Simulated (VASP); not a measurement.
TaCo under changes of volume

One of the cells (13.840 Å³/atom); the others are scaled copies at fixed shape and fractional positions:

```
Ta Co
1.0
     3.02496    0.00000    0.00000
     0.00000    3.02496    0.00000
     0.00000    0.00000    3.02496
Ta Co
1 1
Direct
  0.00000 0.00000 0.00000
  0.50000 0.50000 0.50000
```

The cell comes from a database or a generator and needn't be the stable form of this composition.

```yaml
Program: VASP 6.6.1
Functional: PBEsol
Potentials_or_basis: VASP PAW PBE potentials, release 64 (Ta_pv, Co)
Cutoff: 520 eV
k_mesh: 8 × 8 × 8
Occupations: fermi-dirac, width 0.05 eV
Spin: collinear spin, ferromagnetic start
Starting_moments: "[0.0, 2.0] μB"
```

```csv
volume (Å³/atom),energy over the lowest point (meV/atom),pressure (GPa),moment (μB per cell)
13.286,?,?,?
13.563,4.19,5.0,0.66
13.840,0.00,-0.1,0.71
14.117,4.26,-4.5,0.78
14.393,16.47,-8.1,0.98
```

Q: What does the run at 13.286 Å³/atom give?

A: Energy over the lowest point 17.79 meV/atom; pressure 10.6 GPa; moment 0.62 μB per cell.

Worked out: A Birch-Murnaghan fit of order 2 (a polynomial in V^(-2/3)) to the other rows has its minimum at 13.83 Å³/atom with B0 = V·E''(V) = 250 GPa. It gives 18.02 meV/atom at 13.286 Å³/atom, against the run's 17.79, and -dE/dV = 10.9 GPa, against 10.6. A parabola through the other rows of the moment, of slope -0.307 μB per Å³/atom there, extrapolates to 0.71 μB, against the run's 0.62.

Energies are extrapolated to zero smearing.

Caveats: the PAW data sets were made with another functional, which shifts forces and pressure a little.

Timing: 4 timed runs behind this (PBEsol equation of state; inputs of 2 atoms) needed 11 to 13 s of wall time each, on one MPI rank of Intel Xeon 6975P-C (Granite Rapids). Launch command: `mpirun -np 1 vasp_std > vasp.out`. The hosts were shared with other jobs, which can slow a run.
